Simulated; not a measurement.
# Charge transition levels of the Hf interstitial in HfO2, term by term

These are results of DFT PBEsol, scalar-relativistic, plane waves, PAW, not measurements. (420 eV cutoff, 2×2×2 k-mesh, shifted by half a step, Gaussian smearing of 0.01 eV, collinear spin in charge +1, +3 alone)

Host crystal, relaxed:

```
CELL_PARAMETERS angstrom
4.83012 0.00000 0.00000
0.00000 4.83012 0.00000
0.00000 0.00000 3.20972
ATOMIC_POSITIONS crystal
Hf 0.00000 0.00000 0.00000
Hf 0.50000 0.50000 0.50000
O 0.19497 0.80503 0.50000
O 0.30503 0.30503 0.00000
O 0.69497 0.69497 0.00000
O 0.80503 0.19497 0.50000
```

The Hf interstitial was set at (0.000, 0.500, 0.250) of the host cell, in a supercell of 48 sites (599 Å³), relaxed at fixed cell in each charge q. The host's Kohn–Sham gap is 3.89 eV and its static dielectric constant 28.6 (mean). For each charge: the supercell's free energy over the neutral one with q electrons exchanged at the valence band top, F(q) − F(0) + qE_v; the image-charge term; and the term that aligns the potential far from the defect with the host's.

Spin-orbit coupling is left out, which matters for the bands and energies of heavy elements.

```json
{"q": "+3", "F(q) − F(0) + qE_v (eV)": "-13.953", "image charge (eV)": "0.777", "alignment (eV)": "2.441"}
{"q": "+2", "F(q) − F(0) + qE_v (eV)": "-9.703", "image charge (eV)": "0.345", "alignment (eV)": "1.634"}
{"q": "+1", "F(q) − F(0) + qE_v (eV)": "-4.857", "image charge (eV)": "0.086", "alignment (eV)": "0.875"}
{"q": "0", "F(q) − F(0) + qE_v (eV)": "0.000", "image charge (eV)": "0.000", "alignment (eV)": "0.000"}
```

Task: Add the terms and find the levels between neighbouring charges, ε(q/q′) = [A(q′) − A(q)]/(q − q′), with and without the two corrections.

Result: A(q): -10.735 eV for +3, -7.724 eV for +2, -3.896 eV for +1, 0.000 eV for 0.
```tsv
level	corrected (eV over E_v)	uncorrected (eV)
(+3/+2)	3.01	4.25
(+2/+1)	3.83	4.85
(+1/0)	3.90	4.86
```

As a check, a point charge in a simple cubic cell of this volume has q²αe²/(2εL) = 0.085 q² eV (e² = 14.40 eV Å, α = 2.837, L = 8.43 Å); the shape of the real cell and the anisotropy of ε can change it somewhat. The term grows as q², so it pushes donor levels down and acceptor levels up. The program doubts the alignment for q = +3, +2, so levels beside it are uncertain by about that term.

Task: Which of these charges is lowest with the Fermi level at the valence band top, at mid-gap and at the conduction band bottom?

Result: The line A(q) + qE_F that lies lowest gives the charge: +3 at E_F = 0.00 eV, +3 at E_F = 1.95 eV, +1 at E_F = 3.89 eV. (+1/0) falls outside this Kohn–Sham gap, so the change of charge isn't reached within it; the real gap is usually wider and may hold a localised level, while a level that comes from a carrier in the host's bands only marks the band edge and moves with it. In charge +1, 0 the cell has partly filled levels, from a carrier spread over the host's bands, a defect level that the small cell broadens into a band, or a degenerate defect level that the symmetric start can't split, so the levels beside it are doubtful. In charge 0 the extra carrier may sit in the host's bands, sampled away from their edge; a term of 0.00 eV would put the level beside it at that edge (it also undoes corrections that don't apply to a spread carrier) and isn't included above. Without the alignment that the program doubts, the level (+2/+1) would lie at 5.46 eV, outside the gap, so these runs don't decide whether the defect changes charge there. Charges beyond those computed could lie lower near the band edges.

Task: The neutral defect forms at 4.97 eV with atoms taken from and returned to the elements. What are the formation energies at those three Fermi levels, and what share of sites would hold the defect at 1200 K with E_F at mid-gap, if the host still stood at that temperature?

Result: E_f = E_f(0) + A(q) + qE_F = -5.76, 0.08, 4.97 eV. With E_f this low the dilute formula fails: the defect would form in large numbers and pin the Fermi level, or these chemical potentials lie outside the host's range of stability. This is the Hf-rich limit; a poorer supply of Hf, or a competing compound of it, raises E_f. The small cell and the narrow Kohn–Sham gap leave errors of tenths of an eV or more.

Cost: 7 of the runs behind this (inputs of 2 to 49 atoms) took 4.8 s to 15 min of wall time each (median 5 min), on 1 to 4 threads of AMD EPYC 9B14 (Zen 4) or Arm Neoverse V2 (where recorded). Of these: PBEsol single point (48 atoms), 11 s on 4 threads; PBEsol relaxation (4 runs, 49 atoms), 5 to 15 min each on 4 threads. Launch command of the longest: `dft run input.yaml --threads 4 --pin off --max-ram 10240MiB --backend cpu --events-out ev --progress --plain --runs-dir out`. Each time covers all that its run computed. Some machines were shared, so the times are rough. The program was a development build.
